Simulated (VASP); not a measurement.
Set up this calculation in VASP 6.6.1, as the native input.

```yaml
Task: single point
Functional: PBE
Potentials_or_basis: VASP PAW PBE potentials, release 64 (Ru_pv, Br)
Cutoff: 520 eV
k_mesh: 5 × 5 × 5
Occupations: gaussian, width 0.1 eV
Spin: no spin polarisation
Further_INCAR_settings: ALGO = Fast; EDIFF = 1e-07; NBANDS = 45
```

The structure of RuBr3 lies in POSCAR:

```
RuBr3
1.0
    6.4875000000      0.0000000000      0.0000000000
   -3.2437500000      5.6183398071      0.0000000000
    0.0000000000      0.0000000000      5.8590000000
Ru Br
2 6
Direct
    0.0000000000      0.0000000000      0.5000000000
    0.0000000000      0.0000000000      0.0000000000
    0.3107000000      0.0000000000      0.7500000000
    0.0000000000      0.6893000000      0.2500000000
    0.6893000000      0.6893000000      0.7500000000
    0.6893000000      0.0000000000      0.2500000000
    0.0000000000      0.3107000000      0.7500000000
    0.3107000000      0.3107000000      0.2500000000
```

Measurements of this composition are mostly on another form, of space group No. 148.

These files were run (other wordings do the same):

INCAR

```
PREC = Accurate
ENCUT = 520
EDIFF = 1E-7
ISMEAR = 0
SIGMA = 0.1
LREAL = False
LASPH = True
NELM = 100
ALGO = Fast
ISIF = 2
LWAVE = False
LCHARG = True
GGA = PE
LELF = True
LVHAR = True
NBANDS = 45
```

KPOINTS

```
regular mesh
0
Gamma
  5 5 5
```

Potentials or basis: VASP PAW PBE potentials, release 64 (Ru_pv, Br).

Command:

```bash
$ cat potpaw_PBE.64/Ru_pv/POTCAR potpaw_PBE.64/Br/POTCAR > POTCAR
$ mpirun -np 1 vasp_std > vasp.out
```

It gave:

```
Pressure               : 2.1 GPa
Largest force          : 0.139 eV/Å
Band gap on the k mesh : none (metal or under the smearing width)
```

It took 2.9 min on 1 thread of Intel(R) Xeon(R) Platinum 8259CL CPU @ 2.50GHz (Skylake/Cascade Lake), on a shared host, peak memory 0.38 GiB.
